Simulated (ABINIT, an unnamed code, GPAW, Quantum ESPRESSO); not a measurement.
Cu3Pd: 4 runs at one level of theory

```
Pd Cu
1.0
     3.69000    0.00000    0.00000
     0.00000    3.69000    0.00000
     0.00000    0.00000    3.69000
Pd Cu
1 3
Direct
  0.99602 0.00805 0.00156
  0.50065 0.50391 0.00011
  0.48824 0.99685 0.49479
  0.99401 0.48020 0.49675
```

Atoms were shifted at random by some hundredths of an Å from the given cell, which wasn't relaxed again for these runs.

Alike in all runs: task single point; functional PBEsol; k mesh 7 × 7 × 7; occupations fermi-dirac, width 0.05 eV; no spin polarisation; no spin-orbit coupling. Pressure is positive in compression and, in plane waves, holds the error of the finite cutoff.

| program and potentials | plane-wave cutoff (eV) | notes | pressure (GPa) | largest force (eV/Å) | energy over the undisturbed cell (meV/atom) |
| --- | --- | --- | --- | --- | --- |
| Quantum ESPRESSO, GBRV 1.5 PBEsol | 762 | 18.25 valence electrons an atom on average | ? | ? | ? |
| GPAW, PAW data sets generated for this functional | 600 | 12.25 valence electrons an atom on average; this data set often lies off other programs | -2.72 | 0.667 | 9.72 |
| unnamed code, all-electron LAPW, scalar-relativistic | - | - | -4.18 | 0.655 | - |
| ABINIT, PseudoDojo NC SR PBEsol v0.4.1 standard | 1252 | 18.75 valence electrons an atom on average | -4.44 | 0.660 | - |

**Question.** Estimate from the other rows what the run with Quantum ESPRESSO, GBRV 1.5 PBEsol gave.

**Answer.** Pressure -3.95 GPa; largest force 0.668 eV/Å; energy over the undisturbed cell 9.75 meV/atom. The other rows, which needn't bracket it: pressure -4.44 to -2.72; largest force 0.655 to 0.667; energy over the undisturbed cell 9.72.

Wall time with 4 atoms in the input: PBEsol single point in the unnamed code, 3.7 min on 2 threads. The hosts were shared with other jobs. The unnamed code was a development build. The version of Quantum ESPRESSO was 7.5.
